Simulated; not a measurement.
# MnNi3 (Pm-3m): further runs

The runs below take MnNi3 through single point, with PBE.

All numbers are computed with an electronic-structure code; they aren't measurements. Logs are shortened: lines on timing, memory, paths and dates and some standing lists are left out, and cuts for length are marked.

## (1) The structure

The structure is cubic, space group Pm-3m (No. 221). Conventional cell: a = 3.593 Å, b = 3.593 Å, c = 3.593 Å, α = 90.00°, β = 90.00°, γ = 90.00°. Around Ni (site symmetry 4/mmm) lie 8 Ni at 2.54 Å and 4 Mn at 2.54 Å. Mn (site symmetry m-3m) has 12 Ni at 2.54 Å as nearest neighbours.

## (2) Single point, PBE, collinear spin, ferrimagnetic start

Input file input.yaml:

```yaml
crystal:
  lattice:
    - [3.593, 0.0, 0.0]
    - [0.0, 3.593, 0.0]
    - [0.0, 0.0, 3.593]
  atoms:
    - { symbol: Ni, position: [0.5, 0.5, 0.0], spin: 1.0 }
    - { symbol: Ni, position: [0.5, 0.0, 0.5], spin: -0.5 }
    - { symbol: Ni, position: [0.0, 0.5, 0.5], spin: 1.0 }
    - { symbol: Mn, position: [0.0, 0.0, 0.0], spin: -2.0 }
hamiltonian:
  xc: pbe
  pseudopotentials: { kind: paw }
magnetization:
  spin_polarized: true
kpoints:
  mp_grid: { grid: [7, 7, 7] }
scf:
  occupations: { method: fermi_dirac, width: 0.05 }
output:
  forces: true
  stress: true
  eigenvalues: true
  write_density: true
  write_potential: true
  elf: true
  volumetric_format: npy
```

Potentials or basis: built-in PAW.

The run is started by

```
$ dft run input.yaml --threads 2 --pin off --max-ram 5632MiB --backend cpu --events-out ev --progress --plain --runs-dir out
```

What it wrote:

```text
Warning: RAYON_NUM_THREADS=2 ignored (pool sized by the plan → 2); use --threads N
Engine: dft, aarch64-unknown-linux-gnu
Pseudopotentials: kind: paw
Pseudopotential: Ni, paw, valence charge 18, recommended cutoff 420 eV (normal), Ni.paw
Pseudopotential: Mn, paw, valence charge 15, recommended cutoff 420 eV (normal), Mn.paw
Functional definition: PBE
  parameter kappa = 0.804
  parameter beta = 0.06672455060314922
  exchange = pbe_x(kappa = kappa, mu = beta*pi^2/3)
  correlation = pbe_c(beta = beta)
Crystal: 4 atoms, lattice volume = 46.384 Å³
Basis set: ecut = 420 eV, 925 PW (Γ), exchange–correlation on 50×50×50 points (8 copies of the dense FFT grid, shifted against one another)
Bands: 45, of which v1, the nominal top of the filled ones, is band 35 counted from 1 (34 counted from 0)
Symmetry: 16 space group operations
Space group: P4/mmm (ITA 123), of the structure as read, at distance tolerance 3.6e-5 Å
Magnetic group: BNS 123.339 (UNI 999), of the structure as read, at distance tolerance 3.6e-5 Å
k-points: 40 of 343
Non-local potential: Ni, projectors of the file, l = 0: 3, l = 1: 2, l = 2: 3, l = 3: 1
Non-local potential: Mn, projectors of the file, l = 0: 3, l = 1: 2, l = 2: 3, l = 3: 1
PAW form: soft (Blöchl's): semilocal exchange-correlation on the pseudo side does not see the compensation charge
PAW one-centre angular grid: Ni, 590 points (default); XC on 64 Gauss nodes
PAW one-centre angular grid: Mn, 590 points (default); XC on 64 Gauss nodes
Initial density: superposition of atomic densities (chi_scale 0.1, normalization cell)
Starting moments: Σ|m| = 4.5 μB on 4 of 4 sites
Initial wavefunctions: pseudopotential atomic-orbital guess
Functional: x = pbe(κ = 0.804, μ = 0.2195149727645171), c = pbe(β = 0.06672455060314922)
SCF iter   1: F=—  HF=-21416.616236 eV  |F-HF|=—  |Δ(HF+E_count)|=         —  Δρ=1.63e-1 (↑1.63e-1 ↓9.88e-2)  dr2=2.76e0  dr2_m=6.87e0  M=-3.430 μB ∫|m|=3.584 μB  β_m=0.30  ethr=3.10e-3  ⟨swp⟩=5.3  Hψ=11713  notcnv=0  defer=40
Mixer restart at iter 1: flushing history
preconditioner: auto → Kerker (q_TF=auto, 2.915 Å⁻¹)  [metal: Δε(μ)=0.002 eV  Ē_g=7.794 eV  σ=0.050 eV  W_gap=0.01  n_scr=18 (ndim 8)  ℏωp=33.2 eV  f_vac=0.000  D(μ)=6.04/eV (n_scr^D=80)]
spin=Collinear: Kerker preconditioning applied to the charge; magnetization (m = ρ↑ − ρ↓) channel mixes plain (no charge-response kernel on spin).
SCF iter   2: F=—  HF=-21415.880948 eV  |F-HF|=—  |Δ(HF+E_count)|=         —  Δρ=1.16e-1 (↑1.11e-1 ↓1.16e-1)  dr2=3.29e-1  dr2_m=5.35e0  M=-4.057 μB ∫|m|=4.249 μB  β_m=0.30  ethr=3.10e-3  ⟨swp⟩=2.7  Hψ=5590  notcnv=0  defer=189
Mixer restart at iter 2: flushing history
SCF iter   3: F=—  HF=-21416.812927 eV  |F-HF|=—  |Δ(HF+E_count)|=   9.32e-1  Δρ=1.02e-1 (↑8.83e-2 ↓1.02e-1)  dr2=1.32e-1  dr2_m=3.82e0  M=-4.441 μB ∫|m|=4.671 μB  β_m=0.48  ethr=4.77e-4  ⟨swp⟩=2.7  Hψ=5003  notcnv=0  defer=192
SCF iter   4: F=—  HF=-21418.483841 eV  |F-HF|=—  |Δ(HF+E_count)|=    1.67e0  Δρ=2.28e-2 (↑9.32e-3 ↓2.28e-2)  dr2=2.98e-1  dr2_m=4.63e-2  M=-4.668 μB ∫|m|=5.069 μB  β_m=0.52  ethr=1.92e-4  ⟨swp⟩=3.7  Hψ=8276  notcnv=0  defer=223
SCF iter   5: F=—  HF=-21418.456431 eV  |F-HF|=—  |Δ(HF+E_count)|=   2.74e-2  Δρ=6.21e-3 (↑6.21e-3 ↓4.99e-3)  dr2=2.77e-2  dr2_m=5.17e-3  M=-4.897 μB ∫|m|=5.349 μB  β_m=0.63  ethr=1.92e-4  ⟨swp⟩=3.1  Hψ=7027  notcnv=0  defer=240
SCF iter   6: F=—  HF=-21418.444156 eV  |F-HF|=—  |Δ(HF+E_count)|=   1.23e-2  Δρ=7.00e-3 (↑2.64e-3 ↓7.00e-3)  dr2=1.41e-2  dr2_m=7.95e-3  M=-4.867 μB ∫|m|=5.320 μB  β_m=0.63  ethr=4.01e-5  ⟨swp⟩=2.2  Hψ=6157  notcnv=0  defer=251
SCF iter   7: F=—  HF=-21418.444510 eV  |F-HF|=—  |Δ(HF+E_count)|=   3.54e-4  Δρ=5.11e-3 (↑5.11e-3 ↓1.63e-3)  dr2=4.44e-3  dr2_m=3.82e-3  M=-4.877 μB ∫|m|=5.343 μB  β_m=0.62  ethr=2.05e-5  ⟨swp⟩=2.0  Hψ=5568  notcnv=0  defer=251
SCF iter   8: F=—  HF=-21418.443413 eV  |F-HF|=—  |Δ(HF+E_count)|=   1.10e-3  Δρ=2.11e-3 (↑2.11e-3 ↓1.08e-3)  dr2=1.68e-3  dr2_m=3.91e-4  M=-4.883 μB ∫|m|=5.357 μB  β_m=0.81  ethr=6.44e-6  ⟨swp⟩=2.2  Hψ=4747  notcnv=0  defer=251
SCF iter   9: F=—  HF=-21418.443978 eV  |F-HF|=—  |Δ(HF+E_count)|=   5.66e-4  Δρ=7.44e-4 (↑2.24e-4 ↓7.44e-4)  dr2=9.88e-5  dr2_m=9.17e-5  M=-4.883 μB ∫|m|=5.358 μB  β_m=0.90  ethr=2.44e-6  ⟨swp⟩=2.0  Hψ=5441  notcnv=0  defer=251
SCF iter  10: F=—  HF=-21418.444024 eV  |F-HF|=—  |Δ(HF+E_count)|=   4.54e-5  Δρ=3.60e-4 (↑3.60e-4 ↓2.43e-4)  dr2=1.03e-4  dr2_m=2.38e-6  M=-4.882 μB ∫|m|=5.358 μB  β_m=0.73  ethr=1.43e-7  ⟨swp⟩=2.1  Hψ=5409  notcnv=0  defer=251
SCF iter  11: F=—  HF=-21418.444016 eV  |F-HF|=—  |Δ(HF+E_count)|=   8.03e-6  Δρ=2.03e-4 (↑2.03e-4 ↓1.64e-4)  dr2=2.03e-5  dr2_m=7.75e-6  M=-4.882 μB ∫|m|=5.359 μB  β_m=0.74  ethr=1.43e-7  ⟨swp⟩=2.0  Hψ=4850  notcnv=0  defer=251
SCF iter  12: F=—  HF=-21418.444018 eV  |F-HF|=—  |Δ(HF+E_count)|=   2.52e-6  Δρ=6.26e-5 (↑4.73e-5 ↓6.26e-5)  dr2=3.34e-6  dr2_m=4.45e-7  M=-4.882 μB ∫|m|=5.359 μB  β_m=0.87  ethr=2.94e-8  ⟨swp⟩=1.7  Hψ=4299  notcnv=0  defer=251
SCF iter  13: F=—  HF=-21418.444018 eV  |F-HF|=—  |Δ(HF+E_count)|=   3.40e-7  Δρ=7.68e-6 (↑6.72e-6 ↓7.68e-6)  dr2=5.80e-8  dr2_m=7.63e-9  M=-4.882 μB ∫|m|=5.359 μB  β_m=0.93  ethr=4.84e-9  ⟨swp⟩=1.7  Hψ=4356  notcnv=0  defer=251
SCF iter  14: F=—  HF=-21418.444018 eV  |F-HF|=—  |Δ(HF+E_count)|=   9.22e-9  Δρ=1.00e-5 (↑4.47e-6 ↓1.00e-5)  dr2=5.67e-8  dr2_m=9.98e-9  M=-4.882 μB ∫|m|=5.359 μB  β_m=0.93  ethr=8.40e-11  ⟨swp⟩=2.0  Hψ=6141  notcnv=0  defer=251
SCF iter  15: F=-21418.444018 eV  HF=-21418.444018 eV  |F-HF|=2.93e-8  |Δ(HF+E_count)|=  5.13e-10  Δρ=5.40e-6 (↑4.32e-6 ↓5.40e-6)  dr2=3.03e-8  dr2_m=2.51e-9  M=-4.882 μB ∫|m|=5.359 μB  ethr=8.21e-11  ⟨swp⟩=11.2  Hψ=24984  notcnv=0
SCF 1 converged in 15 iterations: F = -21418.444018 eV  dr2 = 3.03e-8
SCF converged after 15 iterations
Magnetization: -4.8820 μB (32.0590 up, 36.9410 down)
Absolute magnetization: 5.3607 μB (∫|ρ↑−ρ↓|, with the PAW one-centre terms)
Spin contamination: 0.1757 ħ² per cell (⟨S²⟩ above its minimum at these occupations)
Per-site moments (μB) at R_I (Å): [(-0.5732489968700786, 1.048011799231347), (-0.5732561208233525, 1.048011799231347), (-0.5732489968700786, 1.048011799231347), (-3.216201158296937, 1.048011799231347)]
Free energy (F): -21418.444018 eV
Harris-Foulkes:  -21418.444018 eV  (|F-HF|=2.93e-8)
Internal energy: -21418.417894 eV  (E = F + TS)
E sigma→0 (E₀):  -21418.430956 eV
Entropy (-TS):   -0.026124 eV (-6.531 meV/atom)
Fermi energy:    17.237402 eV
--- Per-component energies (eV) ---
  E_band       = -1093.523707
  E_kinetic    = 1148.790800
  E_local      = -12343.700145  (includes V_loc(G=0)·N_el)
  E_nonlocal   = 2150.295952
  E_hartree    = 5149.962573
  E_xc         = -367.401711
  E_vxc        = -472.610094  (∫ρ·V_xc dr)
  E_paw        = -6190.610265  (= ΣΔE_a)
  E_vpaw       = -1876.227455  (= ΣTr[D̂ρ^β])
  E_aug_tail   = 0.001394  (compensation charges beyond the density's cutoff)
  E_ewald      = -10965.756493
  E_smearing   = -0.026124  (= −TS)
  E_closure    = 0.000000  (closes the sum)
  Σ components = -21418.444018   (vs F -21418.444018, Δ=0.00e0)
--- Forces (eV/Å), atoms counted from 1 ---
  atom   1  Ni    -0.00000000     0.00000000     0.00000000
  atom   2  Ni     0.00000000     0.00000000     0.00000000
  atom   3  Ni     0.00000000     0.00000000     0.00000000
  atom   4  Mn     0.00000000     0.00000000     0.00000000
  max |Σ_I F_I| component: 5.68e-29 eV/Å
--- Stress (GPa, compression-positive) ---
       -3.994519       0.000000       0.000000
        0.000000      -3.994489       0.000000
        0.000000       0.000000      -3.994519
  P = ⅓ Tr σ = -3.9945 GPa (-39.945 kbar)
--- Band table (eV; the first three rows and the last of 80) ---
  k-point 0 ↑: bands = ["-85.4333", "-85.4075", "-85.4075", "-59.6817", "-45.8828", "-45.8828", "-45.8828", "-45.8264", "-45.8263", "-45.8263", "-45.7507", "-45.7507", "-45.7507", "-28.4927", "-28.4927", "-28.4927", "8.7206", "13.3726", "13.4573", "13.4573", "14.1118", "14.1118", "14.1118", "15.9457", "15.9457", "15.9457", "16.8367", "16.8367", "17.4270", "17.7000", "17.7001", "17.7001", "19.2081", "19.2081", "19.7113", "19.7113", "19.7113", "19.7675", "19.7675", "19.7675", "27.0410", "27.0410", "27.2692", "30.9881", "30.9881"]
  k-point 1 ↑: bands = ["-85.4322", "-85.4087", "-85.4075", "-59.6816", "-45.8795", "-45.8795", "-45.8776", "-45.8273", "-45.8273", "-45.8266", "-45.7562", "-45.7530", "-45.7530", "-28.4946", "-28.4928", "-28.4928", "8.9781", "13.3987", "13.5330", "13.6125", "14.1943", "14.1954", "14.1954", "15.8543", "15.9885", "15.9886", "16.7426", "16.8477", "17.2750", "17.2750", "17.3362", "17.7003", "18.4071", "19.0177", "19.0177", "19.1303", "19.5393", "19.6995", "20.9729", "20.9729", "27.0657", "27.1794", "28.5522", "30.2987", "30.3808"]
  k-point 2 ↑: bands = ["-85.4291", "-85.4117", "-85.4075", "-59.6816", "-45.8710", "-45.8710", "-45.8637", "-45.8302", "-45.8302", "-45.8271", "-45.7709", "-45.7585", "-45.7585", "-28.4988", "-28.4930", "-28.4930", "9.7272", "13.1484", "13.8312", "14.0210", "14.4258", "14.4458", "14.4458", "15.6023", "16.0086", "16.0086", "16.4832", "16.5802", "16.5802", "16.8431", "16.9132", "17.0954", "17.7007", "18.5472", "18.5472", "18.9547", "19.3200", "19.6739", "22.5730", "22.5730", "27.1610", "27.1954", "28.4948", "28.4948", "29.0891"]
  k-point 39 ↓: bands = ["-86.1819", "-86.1807", "-86.1807", "-63.2634", "-46.6537", "-46.6124", "-46.6121", "-46.6121", "-46.5193", "-46.5193", "-46.5174", "-46.5130", "-46.5129", "-32.0077", "-32.0074", "-32.0074", "12.4551", "12.6003", "12.6003", "13.0247", "14.8795", "14.8795", "15.0230", "15.0230", "15.0322", "15.0366", "15.1715", "15.1715", "15.9825", "15.9825", "16.0930", "16.3621", "16.6464", "16.7988", "16.7988", "17.0314", "17.0314", "17.9181", "17.9181", "18.0640", "23.0238", "23.0238", "23.3869", "24.2387", "37.2846"]
```

It took 16 s on 2 threads of Arm Neoverse V1, shared host; peak memory 0.51 GiB.

Results:

```
Free energy            : -21418.4440 eV
Pressure               : -4.0 GPa
Band gap on the k mesh : none (metal or under the smearing width)
Net moment             : -4.88 μB per cell
Absolute moment        : 5.36 μB per cell
Site moments           : Ni -0.57; Mn -3.22 μB
```

Levels at points of the mesh, in eV from the Fermi level:
Spin up:
| k point | band 29 | band 30 | band 31 | band 32 | band 33 | band 34 | band 35 | band 36 |
| --- | --- | --- | --- | --- | --- | --- | --- | --- |
| (0.00, 0.00, 0.00) | 0.19 | 0.46 | 0.46 | 0.46 | 1.97 | 1.97 | 2.47 | 2.47 |
Spin down:
| k point | band 35 | band 36 | band 37 | band 38 | band 39 | band 40 |
| --- | --- | --- | --- | --- | --- | --- |
| (0.00, 0.00, 0.00) | 0.12 | 0.12 | 0.12 | 2.44 | 2.44 | 2.44 |

Caveat: the starting moments weren't kept.

## (3) Single point, PBE, collinear spin, random start

Input file input.yaml:

```yaml
crystal:
  lattice:
    - [3.593, 0.0, 0.0]
    - [0.0, 3.593, 0.0]
    - [0.0, 0.0, 3.593]
  atoms:
    - { symbol: Ni, position: [0.5, 0.5, 0.0], spin: -0.38 }
    - { symbol: Ni, position: [0.5, 0.0, 0.5], spin: 1.13 }
    - { symbol: Ni, position: [0.0, 0.5, 0.5], spin: -1.03 }
    - { symbol: Mn, position: [0.0, 0.0, 0.0], spin: 2.55 }
hamiltonian:
  xc: pbe
  pseudopotentials: { kind: paw }
magnetization:
  spin_polarized: true
kpoints:
  mp_grid: { grid: [7, 7, 7] }
scf:
  occupations: { method: fermi_dirac, width: 0.05 }
output:
  forces: true
  stress: true
  eigenvalues: true
```

Potentials or basis: built-in PAW.

The run is started by

```
$ dft run input.yaml --threads 2 --pin off --max-ram 5632MiB --backend cpu --events-out ev --progress --plain --runs-dir out
```

Wall time 26 s (2 threads of Arm Neoverse V1, shared host); peak memory 0.58 GiB.

The run converged. Its results:

```
Free energy            : -21418.4440 eV
Pressure               : -4.0 GPa
Band gap on the k mesh : none (metal or under the smearing width)
Net moment             : 4.88 μB per cell
Absolute moment        : 5.36 μB per cell
Site moments           : Ni +0.57; Mn +3.22 μB
```

Levels at points of the mesh, in eV from the Fermi level:
Spin up:
```csv
k point,band 35,band 36,band 37,band 38,band 39,band 40
"(0.00, 0.00, 0.00)",0.12,0.12,0.12,2.44,2.44,2.44
```
Spin down:
| k point | band 28 | band 29 | band 30 | band 31 | band 32 | band 33 | band 34 | band 35 | band 36 | band 37 |
| --- | --- | --- | --- | --- | --- | --- | --- | --- | --- | --- |
| (0.00, 0.00, 0.00) | -0.40 | 0.19 | 0.46 | 0.46 | 0.46 | 1.97 | 1.97 | 2.47 | 2.47 | 2.47 |

Caveat: the starting moments weren't kept.
